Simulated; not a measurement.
VO2:

```xyz
12
Lattice="2.9330 0.0000 0.0000 1.1360 7.2714 0.0000 1.2853 -0.0014 7.3029" Properties=species:S:1:pos:R:3 pbc="T T T"
V     2.5254    5.9537    3.5158
V     4.0661    3.7692    5.9845
V     1.2882    3.5008    1.3184
V     2.8289    1.3164    3.7871
O     2.5666    4.6100    6.9098
O     3.9624    6.8791    2.6753
O     2.7877    2.6600    0.3931
O     1.3919    0.3909    4.6276
O     1.2069    2.1534    2.7788
O     2.6041    4.5153    2.1449
O     2.7503    2.7547    5.1580
O     4.1474    5.1166    4.5241
```

The cell comes from a database or a generator and needn't be the stable form of this composition.

Base run:

- Program: an electronic-structure code
- Functional: PBE
- Potentials or basis: built-in PAW
- Cutoff: 420 eV (not typed: the program's choice for these potentials)
- k mesh: 9 × 4 × 4
- Occupations: fermi-dirac, width 0.05 eV
- Spin: collinear spin, ferromagnetic start
- Starting moments: [2.0, 2.0, 2.0, 2.0, 0.0, 0.0, 0.0, 0.0, 0.0, 0.0, 0.0, 0.0] μB

Its results: band gap on the k mesh none (metal or under the smearing width); pressure -7.0 GPa; net moment 4.00 μB per cell; site moments V +0.83, +0.82; O -0.03, -0.08 μB; largest force 0.680 eV/Å.

Question: The run is repeated on the same cell with these changes: functional from PBE to PBEsol. What comes out?

Answer: Band gap on the k mesh none (metal or under the smearing width); pressure -12.5 GPa; net moment 4.00 μB per cell; site moments V +0.82; O -0.03, -0.08 μB; largest force 0.970 eV/Å.

PBEsol binds more tightly than PBE, so the same cell stands under less pressure.

Caveats: semilocal functionals often make such compounds metallic where correlation or magnetic order opens a gap, which also shifts bond lengths; the PAW data sets come from PBE, with cores solved anew for the run's functional, which leaves a small shift of forces and pressure (some runs).

Wall time of the runs with 12 atoms in the input: PBE band structure, 2.2 min; PBEsol band structure, 2.2 min. They ran on 4 threads of Intel Xeon at 2.5 GHz (Skylake/Cascade Lake). Launch command: `dft run input.yaml --threads 4 --pin off --max-ram 11264MiB --backend cpu --events-out ev --progress --plain --runs-dir out`. Each time covers all that its run computed. The hosts were shared with other jobs. The program was a development build.
